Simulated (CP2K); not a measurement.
The system is BiO.

```
Bi O
1.0
     3.88352    0.00000    0.00000
     1.82374    3.42866    0.00000
     1.82374    1.09562    3.24889
Bi O
1 1
Direct
  0.00727 0.00727 0.00727
  0.26773 0.26773 0.26773
```

The cell comes from a database or a generator and needn't be the stable form of this composition.

Program: CP2K 2026.2. Alike in all runs: no spin polarisation; cell as given; k mesh 8 × 8 × 8; smearing fermi-dirac 0.05 eV.

**Question.** Order these runs on this cell by their pressure, lowest first.
A. level PBE; potentials or basis POTENTIAL_UZH Bi GTH-PBE-q5, O GTH-PBE-q6; TZVP-MOLOPT-PBE-GTH basis; EPS_DEFAULT 1.0E-10; points a segment of the path (NPOINTS) 6; bands added on the path 6; CUTOFF of the grids 600 Ry
B. level r2SCAN; potentials or basis POTENTIAL_UZH Bi GTH-SCAN-q5, O GTH-SCAN-q6; TZVP-MOLOPT-SCAN-GTH basis; EPS_DEFAULT 1.0E-9; points a segment of the path (NPOINTS) 10; bands added on the path 2; CUTOFF of the grids 850 Ry
C. level PBEsol; potentials or basis POTENTIAL_UZH Bi GTH-PBE-q5, O GTH-PBE-q6; TZVP-MOLOPT-PBE-GTH basis; EPS_DEFAULT 1.0E-10; CUTOFF of the grids 600 Ry

**Answer.** B (-2.6 GPa), C (0.2 GPa), A (1.9 GPa).

Caveats: the basis of atomic orbitals isn't converged, which shifts pressures, moduli and gaps; an odd number of electrons without spin polarisation forces a metal; a magnetic or distorted state may lie lower; the potentials were made for another functional, which shifts forces and pressure (some runs).

Not every run made on this cell is shown here.

Wall-clock times with 2 atoms in the input: PBE band structure, 36 s; PBEsol single point, 36 s; r2SCAN band structure, 2.4 min. They ran on one thread of Arm Neoverse V2. Launch command of the longest: `OMP_NUM_THREADS=1 cp2k.psmp -i bio_bands.inp -o bio_bands.out`. Each time covers all that its run computed. The hosts were shared, so the times are rough.
